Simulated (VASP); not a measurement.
# KTaO3 (Pm-3m) in VASP: further runs

One crystal, KTaO3, is run at these levels: HSE06, r2SCAN; tasks: single point, relaxation of cell and atoms.

Program: VASP 6.6.1. These are calculated values, not measurements. Logs are shortened: lines on timing, memory, paths and dates and some standing lists are left out, and cuts for length are marked.

## Step 1: The crystal as given

It takes space group Pm-3m (No. 221, cubic). The conventional cell has a = 3.988 Å, b = 3.988 Å, c = 3.988 Å, α = 90.00°, β = 90.00°, γ = 90.00°. Ta (site symmetry m-3m) has 6 O at 1.99 Å as nearest neighbours. K (site symmetry m-3m) is surrounded by 12 O at 2.82 Å. O (site symmetry 4/mmm) has 2 Ta at 1.99 Å as nearest neighbours.

## Step 2: Single point, HSE06 (supercell [2, 2, 3], atoms moved at random, drawn with an rms of 0.05 Å)

Contents of POSCAR:

```
KTaO3
1.0
    7.9766000000      0.0000000000      0.0000000000
    0.0000000000      7.9766000000      0.0000000000
    0.0000000000      0.0000000000     11.9649000000
Ta K O
12 12 36
Direct
    0.0013000000      0.0030900000      0.0008290000
   -0.0049010000      0.0034050000      0.3344530000
   -0.0020190000      0.0021860000      0.6675810000
    0.0011060000      0.5001070000      0.0013710000
   -0.0027700000      0.4993870000      0.3321240000
    0.0022520000      0.5001490000      0.6659330000
    0.4970590000     -0.0009670000      0.0000200000
    0.4989630000      0.0048670000      0.3358580000
    0.4898030000     -0.0071050000      0.6662280000
    0.4984120000      0.5008040000      0.0005450000
    0.5079650000      0.4958180000      0.3323870000
    0.5076830000      0.5024320000      0.6683290000
    0.2480670000      0.2438020000      0.1670870000
    0.2504100000      0.2453840000      0.4982870000
    0.2497290000      0.2464470000      0.8330870000
    0.2503590000      0.7501340000      0.1653970000
    0.2522330000      0.7533520000      0.5008040000
    0.2469230000      0.7527520000      0.8320760000
    0.7533070000      0.2459690000      0.1689600000
    0.7499250000      0.2453030000      0.4992130000
    0.7502030000      0.2510260000      0.8308710000
    0.7458350000      0.7507510000      0.1654960000
    0.7508860000      0.7528570000      0.4958660000
    0.7509570000      0.7546060000      0.8325870000
   -0.0030490000      0.0028290000      0.1673020000
    0.0033690000     -0.0012980000      0.4962850000
   -0.0004140000     -0.0016770000      0.8352770000
    0.0007280000      0.4938660000      0.1636700000
    0.0033240000      0.5025570000      0.4983950000
   -0.0000040000      0.5016760000      0.8345080000
    0.5032960000      0.0009650000      0.1664290000
    0.4990260000      0.0039710000      0.4943560000
    0.4994790000      0.0001240000      0.8297600000
    0.5012520000      0.4975510000      0.1688290000
    0.4995280000      0.5025170000      0.5030560000
    0.5014400000      0.4967060000      0.8295360000
    0.0065940000      0.2495810000     -0.0017260000
    0.0005430000      0.2492800000      0.3354700000
    0.0001280000      0.2500520000      0.6648750000
    0.0017660000      0.7461120000      0.0016700000
    0.0057320000      0.7442660000      0.3271500000
    0.0023200000      0.7595830000      0.6641570000
    0.4952960000      0.2522150000     -0.0021080000
    0.4980970000      0.2486910000      0.3346670000
    0.4984760000      0.2510450000      0.6662240000
    0.4968230000      0.7487970000     -0.0023830000
    0.5000250000      0.7457730000      0.3305930000
    0.5054800000      0.7498000000      0.6665320000
    0.2519240000     -0.0015830000     -0.0005730000
    0.2515990000      0.0010620000      0.3304270000
    0.2531340000     -0.0022210000      0.6640190000
    0.2466130000      0.4985310000      0.0040800000
    0.2455790000      0.5006020000      0.3279730000
    0.2499940000      0.5033830000      0.6660730000
    0.7476330000      0.0008710000      0.0017560000
    0.7524960000      0.0074180000      0.3338580000
    0.7477720000     -0.0004740000      0.6664850000
    0.7504090000      0.4998870000      0.0004360000
    0.7437160000      0.5031200000      0.3318920000
    0.7455880000      0.5023990000      0.6699700000
```

Contents of INCAR.step1:

```
PREC = Accurate
ENCUT = 520
EDIFF = 1E-5
ISMEAR = 0
SIGMA = 0.05
LREAL = Auto
LASPH = T
NELM = 80
ALGO = Normal
ISIF = 2
LWAVE = T
LCHARG = F
NSIM = 16
GGA = PE
LUSENCCL = F
```

Contents of INCAR.step2:

```
PREC = Accurate
ENCUT = 520
EDIFF = 1E-5
ISMEAR = 0
SIGMA = 0.05
LREAL = Auto
LASPH = T
NELM = 80
ALGO = Normal
ISIF = 2
LWAVE = F
LCHARG = F
GGA = PE
LHFCALC = T
HFSCREEN = 0.2
PRECFOCK = Normal
NSIM = 16
ISTART = 1
LUSENCCL = F
```

Contents of KPOINTS:

```
Automatic mesh
0
Gamma
  1 1 1
```

Potentials or basis: VASP PAW PBE potentials, release 64 (Ta_pv, K_sv, O).

The run is started by

```bash
cat potpaw_PBE.64/Ta_pv/POTCAR potpaw_PBE.64/K_sv/POTCAR potpaw_PBE.64/O/POTCAR > POTCAR
cp INCAR.step1 INCAR
mpirun -np 1 vasp_gam > vasp.out
cp INCAR.step2 INCAR
mpirun -np 1 vasp_gam > vasp.out
```

OUTCAR:

```text
PREC = Accurate
   ENCUT = 520
   EDIFF = 1E-5
   ISMEAR = 0
   LREAL = Auto
   LASPH = T
   NELM = 80
   ISIF = 2
   GGA = PE
   LHFCALC = T
   HFSCREEN = 0.2
   PRECFOCK = Normal
   ISTART = 1

 ion  position               nearest neighbor table
   1  0.001  0.003  0.001-  37 1.97  27 1.98  25 1.99  49 2.00  55 2.02  40 2.05  13 3.39  19 3.42
                            15 3.42  16 3.45  18 3.45  24 3.46  21 3.47  22 3.48
   2  0.995  0.003  0.334-  56 1.94  26 1.94  38 1.96  25 2.00  50 2.05  41 2.07  19 3.37  20 3.38
                            23 3.39  14 3.42  13 3.43  22 3.48  17 3.49  16 3.51
   3  0.998  0.002  0.668-  42 1.94  39 1.98  57 2.00  27 2.01  51 2.04  26 2.05  21 3.42  24 3.42
                            20 3.43  15 3.43  18 3.43  14 3.45  17 3.47  23 3.47
   4  0.001  0.500  0.001-  28 1.94  52 1.96  40 1.96  30 2.00  37 2.00  58 2.00  16 3.43  13 3.46
                            22 3.46  18 3.47  19 3.47  15 3.48  21 3.48  24 3.49
   5  0.997  0.499  0.332-  41 1.96  53 1.98  29 1.99  38 2.00  28 2.02  59 2.02  19 3.42  23 3.43
                            20 3.46  22 3.47  16 3.47  13 3.47  14 3.48  17 3.51
   6  0.002  0.500  0.666-  54 1.98  39 2.00  29 2.00  30 2.02  60 2.05  42 2.07  18 3.44  21 3.45
                            17 3.46  15 3.46  14 3.47  24 3.48  20 3.49  23 3.50
   7  0.497  0.999  0.000-  49 1.96  31 1.99  46 2.00  55 2.00  43 2.02  33 2.04  16 3.42  13 3.43
                            15 3.43  22 3.43  18 3.45  24 3.45  19 3.48  21 3.49
   8  0.499  0.005  0.336-  32 1.90  44 1.94  50 1.97  56 2.02  31 2.03  47 2.07  14 3.37  20 3.39
                            13 3.42  23 3.43  17 3.43  19 3.44  22 3.48  16 3.50
   9  0.490  0.993  0.666-  51 1.89  48 1.94  33 1.96  57 2.06  32 2.06  45 2.06  17 3.34  18 3.37
[... 34 lines left out ...]
  28  0.001  0.494  0.164-   4 1.94   5 2.02  19 2.79  13 2.81  16 2.85  22 2.89
  29  0.003  0.503  0.498-   5 1.99   6 2.00  17 2.82  23 2.84  14 2.84  20 2.88
  30  1.000  0.502  0.835-   4 2.00   6 2.02  18 2.81  21 2.82  24 2.83  15 2.85
[... 10 lines left out ...]
  41  0.006  0.744  0.327-   5 1.96   2 2.07  16 2.75  22 2.84  17 2.86  23 2.87
  42  0.002  0.760  0.664-   3 1.94   6 2.07  17 2.79  18 2.80  23 2.84  24 2.84
  43  0.495  0.252  0.998-  10 1.98   7 2.02  15 2.78  13 2.83  21 2.85
  44  0.498  0.249  0.335-   8 1.94  11 1.97  14 2.78  20 2.81  13 2.83  19 2.84
  45  0.498  0.251  0.666-  12 2.01   9 2.06  21 2.81  15 2.82  14 2.82  20 2.83
  46  0.497  0.749  0.998-  10 1.98   7 2.00  16 2.81  18 2.81  22 2.82  24 2.83
  47  0.500  0.746  0.331-  11 1.99   8 2.07  22 2.78  16 2.81  23 2.81  17 2.84
  48  0.505  0.750  0.667-   9 1.94  12 1.97  24 2.79  23 2.83  17 2.83  18 2.86
  49  0.252  0.998  0.999-   7 1.96   1 2.00  18 2.80  13 2.80  16 2.80  15 2.81
[... 8 lines left out ...]
  58  0.750  0.500  0.000-   4 2.00  10 2.01  22 2.81  21 2.84  24 2.86  19 2.86
  59  0.744  0.503  0.332-  11 1.88   5 2.02  23 2.80  22 2.80  19 2.83  20 2.87
  60  0.746  0.502  0.670-  12 1.90   6 2.05  21 2.78  24 2.80  23 2.89

  LATTYP: Found a simple tetragonal cell.
 ALAT       =     7.9766000000
 C/A-ratio  =     1.5000000000

  Lattice vectors:

 A1 = (   7.9766000000,   0.0000000000,   0.0000000000)
 A2 = (   0.0000000000,   7.9766000000,   0.0000000000)
 A3 = (   0.0000000000,   0.0000000000,  11.9649000000)

Analysis of symmetry for initial positions (statically):
=====================================================================
 Subroutine PRICEL returns:
 Original cell was already a primitive cell.

 Routine SETGRP: Setting up the symmetry group for a
 simple tetragonal supercell.

 Subroutine GETGRP returns: Found  1 space group operations
 (whereof  1 operations were pure point group operations)
 out of a pool of 16 trial point group operations.

The static configuration has the point symmetry C_1 .

Analysis of symmetry for dynamics (positions and initial velocities):
=====================================================================
 Subroutine PRICEL returns:
 Original cell was already a primitive cell.

 Routine SETGRP: Setting up the symmetry group for a
 simple tetragonal supercell.

 Subroutine GETGRP returns: Found  1 space group operations
 (whereof  1 operations were pure point group operations)
 out of a pool of 16 trial point group operations.

[... 165 lines left out ...]

 Subroutine IBZKPT returns following result:
 ===========================================

 Found      1 irreducible k-points:

 Following reciprocal coordinates:
            Coordinates               Weight
  0.000000  0.000000  0.000000      1.000000
   k-points           NKPTS =      1   k-points in BZ     NKDIM =      1   number of bands    NBANDS=    273
   number of dos      NEDOS =    301   number of ions     NIONS =     60
   total plane-waves  NPLWV = 324000
   dimension x,y,z NGX =    60 NGY =   60 NGZ =   90
   dimension x,y,z NGXF=   120 NGYF=  120 NGZF=  180
   ions per type =              12  12  36
   NGX,Y,Z   is equivalent  to a cutoff of  12.51, 12.51, 12.51 a.u.
   NGXF,Y,Z  is equivalent  to a cutoff of  25.01, 25.01, 25.01 a.u.
 SYSTEM =  unknown system
   PREC   = accura    normal or accurate (medium, high low for compatibility)
   ISTART =      1    job   : 0-new  1-cont  2-samecut
   ICHARG =      0    charge: 1-file 2-atom 10-const
   ISPIN  =      1    spin polarized calculation?
   LNONCOLLINEAR =      F non collinear calculations
   LSORBIT =      F    spin-orbit coupling
   LASPH  =      T    aspherical Exc in radial PAW
   ENCUT  =  520.0 eV  38.22 Ry    6.18 a.u.  14.83 14.83 22.25*2*pi/ulx,y,z
   NELM   =     80;   NELMIN=  2; NELMDL=  0     # of ELM steps
   EDIFF  = 0.1E-04   stopping-criterion for ELM
   LREAL  =      T    real-space projection
   EDIFFG = 0.1E-03   stopping-criterion for IOM
   NSW    =      0    number of steps for IOM
   IBRION =     -1    ionic relax: 0-MD 1-quasi-New 2-CG
   NFREE  =      0    steps in history (QN), initial steepest desc. (CG)
   ISIF   =      2    stress and relaxation
   ISYM   =      3    0-nonsym 1-usesym 2-fastsym
   POTIM  = 0.5000    time-step for ionic-motion
   TEBEG  =    0.0;   TEEND  =   0.0 temperature during run
   PSTRESS=    0.0 pullay stress
   NELECT =     456.0000    total number of electrons
   NUPDOWN=      -1.0000    fix difference up-down
   EMIN   =  10.00;   EMAX   =-10.00  energy-range for DOS
   EFERMI =   0.00;   METHOD = LEGACY
   ISMEAR =     0;   SIGMA  =   0.05  broadening in eV -4-tet -1-fermi 0-gaus
   EFERMI_NEDOS =   21; number of points for ismear=-14 and -15
   IALGO  =     38    algorithm
   IMIX   =      1    mixing-type and parameters
     AMIX     =   0.40;   BMIX     =  1.00
     AMIX_MAG =   1.60;   BMIX_MAG =  1.00
  volume/ion in A,a.u.               =      12.69        85.62
  Fermi-wavevector in a.u.,A,eV,Ry     =   1.380008  2.607837 25.911228  1.904422
  Thomas-Fermi vector in A             =   2.504925
   LORBIT       =      0    0 simple, 1 ext, 2 COOP (PROOUT), +10 PAW based schemes
   GGA     = PE    functional components
   LHFCALC =     T    Hartree Fock is set to
   PRECFOCK=normal    Normal, Fast or Accurate (Low or Medium for compatibility)
   ENCUT4O =  -1.0   cutoff for four orbital integrals eV
   NKREDX  =     1    reduce k-point grid by
   NKREDY  =     1    reduce k-point grid by
   NKREDZ  =     1    reduce k-point grid by
   AEXX    =    0.2500 exact exchange contribution
   HFSCREEN=    0.2000 screening length (either q_TF or 0.3 A-1)
   HFSCREENC=   0.2000 screening length for correlation (either q_TF or 0.3 A-1)
   ENCUTFOCK=  -1.0 apply spherical cutoff to Coloumb kernel
   IVDW    =     0    specifies the selected vdW correction
   LEPSILON=     F    determine dielectric tensor
   LRPA    =     F    only Hartree local field effects (RPA)
 non-spin polarized calculation
 Gauss-broadening in eV      SIGMA  =   0.05
  energy-cutoff  :      520.00
  volume of cell :      761.28
 maximum number of plane-waves:     10219
 NGX is ok and might be reduce to    60
  NGX = 48; NGY = 48; NGZ = 70

 number of electron     455.9999973 magnetization

 Free energy of the ion-electron system (eV)
  ---------------------------------------------------
  ext. energy  EPLUGINS =         0.00000000
  ---------------------------------------------------
  free energy    TOTEN  =      -586.24181966 eV

  energy without entropy =     -586.24181966  energy(sigma->0) =     -586.24181966

 E-fermi :   1.2349     XC(G=0):  -8.9227

 val. band max:        0.9560342684   @ k =   0.0000   0.0000   0.0000
 cond. band min:       4.1000520350   @ k =   0.0000   0.0000   0.0000
 fundamental gap:      3.1440177666
 Fermi energy:         1.2349216029

 k-point     1 :       0.0000    0.0000    0.0000
  band No.  band energies     occupation
      1     -35.9835      2.00000
      2     -35.9271      2.00000
      3     -35.9212      2.00000
      4     -35.8629      2.00000
      5     -35.8576      2.00000
      6     -35.8505      2.00000
[... 232 lines left out ...]
    239       6.4238      0.00000
    240       6.4644      0.00000
 [bands above 240 left out]

------------------------ aborting loop because EDIFF is reached ----------------------------------------

  FORCE on cell =-STRESS in cart. coord.  units (eV):
  Direction    XX          YY          ZZ          XY          YZ          ZX
  --------------------------------------------------------------------------------------
  -------------------------------------------------------------------------------------
  Total       11.8600715      9.2522463      2.2330315     -0.2941808     -0.2212690      0.1040106
  in kB       24.9604947     19.4721124      4.6995982     -0.6191277     -0.4656788      0.2188989
  external PRESSURE =      16.3774018 kB  Pullay stress =       0.0000000 kB

 VOLUME and BASIS-vectors are now :
 -----------------------------------------------------------------------------
  energy-cutoff  :      520.00
  volume of cell :      761.28
      direct lattice vectors                 reciprocal lattice vectors
     7.976600000  0.000000000  0.000000000     0.125366698  0.000000000  0.000000000
     0.000000000  7.976600000  0.000000000     0.000000000  0.125366698  0.000000000
     0.000000000  0.000000000 11.964900000     0.000000000  0.000000000  0.083577798

 POSITION                                       TOTAL-FORCE (eV/Angst)
 -----------------------------------------------------------------------------------
      0.01037      0.02465      0.00992        -0.940693     -0.021834      0.663780
      7.93751      0.02716      4.00170         0.465796     -0.441071      0.104987
      7.96050      0.01744      7.98754        -1.969878     -0.743508      0.328518
      0.00882      3.98915      0.01640        -0.405765      0.730649      0.057052
      7.95450      3.98341      3.97383         2.371677      0.748416      0.046986
      0.01796      3.98949      7.96782         1.373218      0.030655      0.374982
[... 52 lines left out ...]
      5.93233      4.01319      3.97105         1.205345     -0.199037     -0.036126
      5.94726      4.00744      8.01612         1.898247      0.208494     -0.213502
 -----------------------------------------------------------------------------------
    total drift:                                0.018792     -0.028154     -0.039806

  FREE ENERGIE OF THE ION-ELECTRON SYSTEM (eV)
  ---------------------------------------------------
  free  energy   TOTEN  =      -586.2418196580 eV

  energy  without entropy=     -586.2418196580  energy(sigma->0) =     -586.24181966
```

Run time: 3.2 min. Hardware: 1 × NVIDIA H100 80GB with 1 thread of AMD EPYC 7R13 (Zen 3), shared host; peak memory 3 GiB.

These settings aren't checked as converged: the numbers below hold their error.

What came out:

* Free energy: -586.2418 eV
* Pressure: 1.6 GPa
* Largest force: 2.575 eV/Å
* Band gap on the k mesh: 3.14 eV

Caveat: the k mesh is coarse (spacing up to 0.79 Å⁻¹), so the values aren't converged, least of all with exact exchange; the PAW data sets were made with another functional, which shifts forces and pressure a little; spin-orbit coupling is left out, which moves the levels of the heavy elements; an odd mesh through Γ misses points on the zone boundary, where band edges often lie.

## Step 3: Relaxation of cell and atoms, r2SCAN

Contents of INCAR:

```
SYSTEM = KTaO3
PREC = Accurate
ENCUT = 600
EDIFF = 1E-6
ISMEAR = 0
SIGMA = 0.02
LREAL = .False.
LASPH = .True.
NELM = 60
ALGO = Normal
ISIF = 3
LWAVE = .False.
LCHARG = .False.
METAGGA = R2SCAN
LMIXTAU = .True.
IBRION = 2
NSW = 60
EDIFFG = -0.01
KPAR = 2
```

Contents of KPOINTS:

```
regular mesh
0
Gamma
  6 6 6
  0 0 0
```

Contents of POSCAR:

```
KTaO3
1.0
    3.9883000000      0.0000000000      0.0000000000
    0.0000000000      3.9883000000      0.0000000000
    0.0000000000      0.0000000000      3.9883000000
Ta K O
1 1 3
Direct
    0.0000000000      0.0000000000      0.0000000000
    0.5000000000      0.5000000000      0.5000000000
    0.0000000000      0.0000000000      0.5000000000
    0.0000000000      0.5000000000      0.0000000000
    0.5000000000      0.0000000000      0.0000000000
```

Potentials or basis: VASP PAW PBE potentials, release 64 (Ta_pv, K_sv, O).

The run is started by

```bash
cat potpaw_PBE.64/Ta_pv/POTCAR potpaw_PBE.64/K_sv/POTCAR potpaw_PBE.64/O/POTCAR > POTCAR
mpirun -np 2 vasp_std > vasp.out
```

Wall time 1.7 min (2 MPI ranks of Intel Xeon Platinum 8488C (Sapphire Rapids), shared host); peak memory 0.21 GiB.

Results (log left out):

- Free energy: -87.1741 eV
- Relaxed volume: 12.75 Å³/atom
- Relaxed cell: a = 3.995 Å, b = 3.995 Å, c = 3.995 Å, α = 90.00°, β = 90.00°, γ = 90.00°
- Space group after relaxing (to 0.05 Å): Pm-3m (No. 221)
- Energy gained by relaxing: 0.2 meV/atom
- Ionic steps: 3
- Pressure after relaxing: -0.1 GPa
- Band gap on the k mesh: 2.59 eV, indirect (least direct gap 3.24 eV)

Step by step:
```csv
step,energy change (eV),largest force (eV/Å),pressure (GPa),volume (Å³)
1,0.0000,0.0000,0.51,63.44
2,-0.0008,0.0000,-0.22,63.81
3,-0.0009,0.0000,-0.06,63.77
```

Final structure:
```
CELL_PARAMETERS angstrom
3.99515 0.00000 0.00000
0.00000 3.99515 0.00000
0.00000 0.00000 3.99515
ATOMIC_POSITIONS crystal
Ta 0.00000 0.00000 0.00000
K 0.50000 0.50000 0.50000
O 0.00000 0.00000 0.50000
O 0.00000 0.50000 0.00000
O 0.50000 0.00000 0.00000
```

Levels at points of the mesh, in eV from the valence-band top:
```csv
k point,band 16,band 17,band 18,band 19,band 20,band 21,band 22,band 23
"(0.00, 0.00, 0.00)",-1.09,-0.65,-0.65,-0.65,2.59,2.59,2.59,7.01
"(0.50, 0.00, 0.00)",-2.14,-1.53,-0.89,-0.89,2.74,5.40,5.40,7.04
"(0.50, 0.50, 0.00)",-1.75,-1.46,-1.46,-0.04,5.44,5.44,6.74,8.04
"(0.50, 0.50, 0.50)",-3.94,0.00,0.00,0.00,6.87,6.87,6.87,9.65
```

Caveat: the PAW data sets were made with another functional, which shifts forces and pressure a little; spin-orbit coupling is left out, which moves the levels of the heavy elements.

## Step 4: The reference run

An earlier run on the cell as given: functional PBEsol; potentials or basis VASP PAW PBE potentials, release 64 (Ta_pv, K_sv, O); cutoff 520 eV; k mesh 7 × 7 × 7; occupations fermi-dirac, width 0.05 eV; no spin polarisation.

- Pressure: 0.3 GPa
- Band gap on the k mesh: 2.14 eV, indirect (least direct gap 2.71 eV)
